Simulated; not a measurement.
# Al2O3 (Corundum): the gap up the ladder of methods

Aim: the gap of Al2O3 (Corundum) at several levels of theory on one structure, with the time that each takes.

Calculated with an electronic-structure code; density functionals, hybrids and G0W0, plane waves, PAW.

**The experiments to reproduce.**

- Gap 8.7 eV: optical band gap of host from absorption; optical absorption, quoted from earlier work; bulk crystal (high-purity reference sample) (quoted in “Multi-petahertz electron interference in Cr:Al2O3 solid-state material”, 2018, pmc:5906618).

Report form: the programs' logs are mostly left out.

In doubt: masses and optical values from hybrid runs of this build are listed as unsure (step 9), which bears on the screening that GW takes from such a start.

### Step 1. The starting structure

It takes space group R-3c (No. 167, trigonal). The conventional cell has a = 4.760 Å, b = 4.760 Å, c = 12.996 Å, α = 90.00°, β = 90.00°, γ = 120.00°. Nearest to Al lie 6 O at 1.85 to 1.97 Å. Nearest to O lie 4 Al at 1.85 to 1.97 Å. Farther neighbours and most contacts between anions are not listed.

The cell and positions come from the Crystallography Open Database and are kept as given unless a step says otherwise. The default PAW set here is soft_2. Its files were made with PBE.

### Step 2. LDA on the 6×6×6 mesh

This step: DFT, LDA, plane waves, PAW.

File input.yaml:

```yaml
crystal:
  lattice:
    - [2.38025, 1.3742379782, 4.3318666667]
    - [-2.38025, 1.3742379782, 4.3318666667]
    - [0.0, -2.7484759565, 4.3318666667]
  atoms:
    - { symbol: Al, position: [0.35216, 0.35216, 0.35216] }
    - { symbol: Al, position: [0.14784, 0.14784, 0.14784] }
    - { symbol: Al, position: [0.64784, 0.64784, 0.64784] }
    - { symbol: Al, position: [0.85216, 0.85216, 0.85216] }
    - { symbol: O, position: [0.55668, 0.94332, 0.25] }
    - { symbol: O, position: [0.25, 0.55668, 0.94332] }
    - { symbol: O, position: [0.94332, 0.25, 0.55668] }
    - { symbol: O, position: [0.44332, 0.05668, 0.75] }
    - { symbol: O, position: [0.75, 0.44332, 0.05668] }
    - { symbol: O, position: [0.05668, 0.75, 0.44332] }
kpoints:
  mp_grid: { grid: [6, 6, 6] }
  band_path:
    path:
      - [0.0, 0.0, 0.0]
      - [0.5, 0.5, 0.5]
      - [0.7662395206, 0.2337604794, 0.5]
      - [0.5, -0.2337604794, 0.2337604794]
      - [0.5, 0.0, 0.0]
      - [0.3668802397, -0.3668802397, 0.0]
      - [0.6331197603, 0.0, 0.3668802397]
      - [0.5, 0.0, 0.5]
    npoints: 1
hamiltonian:
  xc: lda
scf:
  occupations: { method: fixed }
  n_extra_bands: 7
output:
  forces: true
  stress: true
  eigenvalues: true
  write_density: true
  write_potential: true
  elf: true
  volumetric_format: npy
```

The run is started by

```bash
$ dft run input.yaml --threads 3 --pin off --max-ram 64512MiB --backend cuda --events-out ev --progress --plain --runs-dir out --devices 1 --max-vram 24GiB  # rebuilt from the run's record
```

Run time: 3.3 s. Hardware: 1 × NVIDIA H100 80GB HBM3 (shared by 3 runs) with 3 threads of AMD EPYC 7R13 (Zen 3), shared host; peak memory 0.97 GiB; 3 s of CPU time.

Numbers from this step:

```
pressure             : -5.291 GPa
gap                  : 6.160 eV
valence top at       : Γ
conduction bottom at : Γ
least direct gap     : 6.160 eV
```

Over mesh and listed points the gap is 6.160 eV, direct, at k = Γ. The pressure in this cell is -5 GPa; the cell is kept.

### Step 3. PBE on the 6×6×6 mesh

Levels along a band path and on the mesh show where this functional puts the band edges.

This step: DFT, PBE, plane waves, PAW.

input.yaml, the sections that differ from step 2:

```yaml
kpoints:
  mp_grid: { grid: [6, 6, 6] }
  band_path:
    path:
      - [[0.0, 0.0, 0.0], [0.5, 0.5, 0.5], [0.7662395205643, 0.2337604794357, 0.5]]
      - [[0.5000000000014, -0.2337604794358, 0.2337604794368], [0.4999999999981, -2.580945159992e-12, -1.621654528566e-12], [0.0, 0.0, 0.0], [0.3668802397186, -0.3668802397186, -2.942912982652e-17]]
      - [[0.6331197602828, -8.434637607857e-15, 0.3668802397184], [0.5000000000026, 1.861410527624e-12, 0.5000000000016], [0.0, 0.0, 0.0]]
    npoints: 10
hamiltonian:
  xc: pbe
scf:
  occupations: { method: fermi_dirac, width: 0.02 }
  n_extra_bands: 7
# crystal, output: as in step 2
```

It took 5.2 s on 1 × NVIDIA H100 80GB HBM3 (shared by 3 runs) with 3 threads; peak memory 1 GiB; 3.1 s of CPU time.

Numbers from this step:

| Property | Result |
| --- | --- |
| pressure | 7.343 GPa |
| filled bands | 24 |
| gap | 6.217 eV |
| valence top at | Γ |
| conduction bottom at | Γ |
| least direct gap | 6.217 eV |

Over mesh and path the gap is 6.217 eV, direct, at k = Γ. The pressure in this cell is 7 GPa; the cell is kept. PBE against LDA: 6.217 − 6.160 = +0.057 eV, with the same mesh, files and cutoff, and both edges at the same k points.

### Step 4. r2SCAN on the 6×6×6 mesh

r2SCAN is a meta-GGA: it depends on the kinetic-energy density as well as on the density and its gradient.

This step: DFT, r2SCAN, plane waves, PAW.

input.yaml, the sections that differ from step 3:

```yaml
kpoints:
  mp_grid: { grid: [6, 6, 6] }
  band_path:
    path:
      - [0.0, 0.0, 0.0]
      - [0.5, 0.5, 0.5]
      - [0.7662395206, 0.2337604794, 0.5]
      - [0.5, -0.2337604794, 0.2337604794]
      - [0.5, 0.0, 0.0]
      - [0.3668802397, -0.3668802397, 0.0]
      - [0.6331197603, 0.0, 0.3668802397]
      - [0.5, 0.0, 0.5]
    npoints: 1
hamiltonian:
  xc: r2scan
scf:
  occupations: { method: fixed }
  n_extra_bands: 7
# crystal, output: as in step 3
```

The job ended after 3.3 s (1 × NVIDIA H100 80GB HBM3 (shared by 3 runs) with 3 threads; peak memory 1.1 GiB).

Numbers from this step:

```yaml
pressure: -0.1881 GPa
gap: 7.114 eV
valence_top_at: Γ
conduction_bottom_at: Γ
least_direct_gap: 7.114 eV
```

Over mesh and listed points the gap is 7.114 eV, direct, at k = Γ. r2SCAN against PBE: 7.114 − 6.217 = +0.897 eV. The runs also differ in plane-wave cutoff (420 eV and 500 eV), so how much of this comes from the functional alone is not known.

### Step 5. HSE06 on the 4×4×4 mesh

HSE06 mixes in a quarter of exact exchange at short range.

This step: DFT, HSE06, plane waves, PAW.

Edit input.yaml of step 4 so:

```diff
@@ -17,3 +17,3 @@
 kpoints:
-  mp_grid: { grid: [6, 6, 6] }
+  mp_grid: { grid: [4, 4, 4] }
   band_path:
@@ -30,3 +30,3 @@
 hamiltonian:
-  xc: r2scan
+  xc: hse06
 scf:
@@ -38,5 +38 @@
   eigenvalues: true
-  write_density: true
-  write_potential: true
-  elf: true
-  volumetric_format: npy
```

It took 17 s on 1 × NVIDIA H100 80GB HBM3 (shared by 3 runs) with 3 threads; peak memory 1.8 GiB; 34 s of CPU time.

This step gave:

```
gap                     : 8.080 eV
valence top at          : Γ
conduction bottom at    : Γ
least direct gap        : 8.080 eV
exact-exchange fraction : 0.25
```

Over mesh and listed points the gap is 8.080 eV, direct, at k = Γ. HSE06 against PBE: 8.080 − 6.217 = +1.863 eV. The runs also differ in mesh (6×6×6 and 4×4×4), so how much of this comes from the functional alone is not known. The program's warnings for this run: stress exchange threshold loose; stress scf threshold loose.

### Step 6. PBE0 on the 4×4×4 mesh

PBE0 mixes in a quarter of exact exchange at all distances.

This step: DFT, PBE0, plane waves, PAW.

Edit input.yaml of step 5 so:

```diff
@@ -30,3 +30,3 @@
 hamiltonian:
-  xc: hse06
+  xc: pbe0
 scf:
```

Wall time 19 s (1 × NVIDIA H100 80GB HBM3 (shared by 3 runs) with 3 threads); peak memory 1.8 GiB.

Numbers from this step:

- gap: 8.831 eV
- valence top at: Γ
- conduction bottom at: Γ
- least direct gap: 8.831 eV
- exact-exchange fraction: 0.25

Over mesh and listed points the gap is 8.831 eV, direct, at k = Γ. PBE0 against HSE06: 8.831 − 8.080 = +0.751 eV, with the same mesh, files and cutoff, and both edges at the same k points. The program's warnings for this run: stress exchange threshold loose; stress scf threshold loose.

### Step 7. DDH-PBE0 on the 4×4×4 mesh

The input asks for a share of exact exchange of one over the crystal's ε∞, which the program works out first.

This step: DFT, dielectric-dependent PBE0 (fraction 1/eps_inf of PBE), plane waves, PAW.

Edit input.yaml of step 6 so:

```diff
@@ -16,2 +16,3 @@
     - { symbol: O, position: [0.05668, 0.75, 0.44332] }
+  host: atoms
 kpoints:
@@ -30,3 +31,6 @@
 hamiltonian:
-  xc: pbe0
+  xc:
+    exchange: pbe
+    correlation: pbe
+    exx: { coeff: inverse_dielectric }
 scf:
```

Wall time 29 s (1 × NVIDIA H100 80GB HBM3 (shared by 3 runs) with 3 threads); peak memory 1.9 GiB.

This step gave:

| Property | Result |
| --- | --- |
| gap | 9.460 eV |
| valence top at | Γ |
| conduction bottom at | Γ |
| least direct gap | 9.460 eV |
| exact-exchange fraction | 0.3088 |

Over mesh and listed points the gap is 9.460 eV, direct, at k = Γ. DDH-PBE0 against PBE0: 9.460 − 8.831 = +0.629 eV, with the same mesh, files and cutoff, and both edges at the same k points. The program's warnings for this run: stress exchange threshold loose; stress scf threshold loose.

### Step 8. G0W0@PBE, 4×4×4 mesh, 354 empty bands, screening to 150 eV

G0W0 replaces the xc potential by a self-energy built once from the orbitals of the start. Levels are corrected in the window of bands that the input names, at points of the mesh.

This step: G0W0 on PBE, plane waves, PAW.

File input.yaml:

```yaml
crystal:
  lattice:
    - [2.38025, 1.3742379782, 4.3318666667]
    - [-2.38025, 1.3742379782, 4.3318666667]
    - [0.0, -2.7484759565, 4.3318666667]
  atoms:
    - { symbol: Al, position: [0.35216, 0.35216, 0.35216] }
    - { symbol: Al, position: [0.14784, 0.14784, 0.14784] }
    - { symbol: Al, position: [0.64784, 0.64784, 0.64784] }
    - { symbol: Al, position: [0.85216, 0.85216, 0.85216] }
    - { symbol: O, position: [0.55668, 0.94332, 0.25] }
    - { symbol: O, position: [0.25, 0.55668, 0.94332] }
    - { symbol: O, position: [0.94332, 0.25, 0.55668] }
    - { symbol: O, position: [0.44332, 0.05668, 0.75] }
    - { symbol: O, position: [0.75, 0.44332, 0.05668] }
    - { symbol: O, position: [0.05668, 0.75, 0.44332] }
kpoints:
  mp_grid: { grid: [4, 4, 4] }
hamiltonian:
  xc: pbe
scf:
  occupations: { method: fixed }
gw:
  n_empty_bands: 354
  ecut_chi: 150.0
  qp_bands: [v3, c3]
  qp_kpoints: band_edges
  screening: { model: contour_deformation }
```

Wall time 19 s (1 × NVIDIA H100 80GB HBM3 (shared by 3 runs) with 3 threads); peak memory 1.5 GiB.

This step gave:

```
bands summed                                    : 378
RPA ε∞ on this mesh (eigenvalues)               : 3.063, 3.091, 3.091
plane waves in the screening matrix             : 339
G0W0 gap over the corrected points              : 8.912 eV
k of the valence top                            : 0, 0, 0
k of the conduction bottom                      : 0, 0, 0
starting gap on the mesh                        : 6.217 eV
Z at the valence top                            : 0.8077
Z at the conduction bottom                      : 0.8504
least direct G0W0 gap over the corrected points : 8.912 eV
```

Over 11 of 13 irreducible mesh points the G0W0 gap is 8.912 eV, direct, at k = Γ. The PBE gap of this run on the mesh is 6.217 eV. The two states that bound the G0W0 gap lie that far apart at the start, so the correction of the gap is 8.912 − 6.217 = +2.695 eV.

### Step 9. G0W0@HSE06, 4×4×4 mesh, 354 empty bands, screening to 150 eV

This step: G0W0 on HSE06, plane waves, PAW.

Edit input.yaml of step 8 so:

```diff
@@ -19,3 +19,3 @@
 hamiltonian:
-  xc: pbe
+  xc: hse06
 scf:
```

Run time: 39 s. Hardware: 1 × NVIDIA H100 80GB HBM3 (shared by 3 runs) with 3 threads; peak memory 1.9 GiB; 57 s of CPU time.

This step gave:

```
bands summed                                    : 378
RPA ε∞ on this mesh (eigenvalues)               : 2.697, 2.716, 2.716
plane waves in the screening matrix             : 339
G0W0 gap over the corrected points              : 9.710 eV
k of the valence top                            : 0, 0, 0
k of the conduction bottom                      : 0, 0, 0
starting gap on the mesh                        : 8.080 eV
Z at the valence top                            : 0.8326
Z at the conduction bottom                      : 0.8704
least direct G0W0 gap over the corrected points : 9.710 eV
```

Over 11 of 13 irreducible mesh points the G0W0 gap is 9.710 eV, direct, at k = Γ. The HSE06 gap of this run on the mesh is 8.080 eV. The two states that bound the G0W0 gap lie that far apart at the start, so the correction of the gap is 9.710 − 8.080 = +1.630 eV. G0W0@HSE06 against G0W0@PBE with 378 bands: 9.710 − 8.912 = +0.798 eV, with the same mesh, files and cutoffs, and both edges at the same k points.

(Part 1 of 2 ends here.)

[Paths, hosts, dates, memory and timing lines, banners, echoed tables and standing remarks are left out of the program output.]

[Logs are printed without paths, hosts, clocks, repeated set-up lines and the standing remarks that a program may print on its own settings, such as how far it seeks lower states.]

[Runs of the session that timed out or met a known fault of the program may be left out.]

[Cells called generated may have been cut or substituted from an entry of the Crystallography Open Database or the Materials Project.]

[Hosts, paths, dates, database ids (printed as entryN), source tags and the programs' standing remarks are cut or masked in the printed files.]

[Where an RPA ε∞ is given, it is that of the G0W0 mesh and is not shown converged in it. Names of k-points follow the symmetry that the program found, which can be lower than the space group named. Band edges on a path are those of the sampled points; other points can move an edge, and change direct to indirect where valleys lie close.]

[Hybrid gaps are those of their k-mesh and are not shown converged in it.]
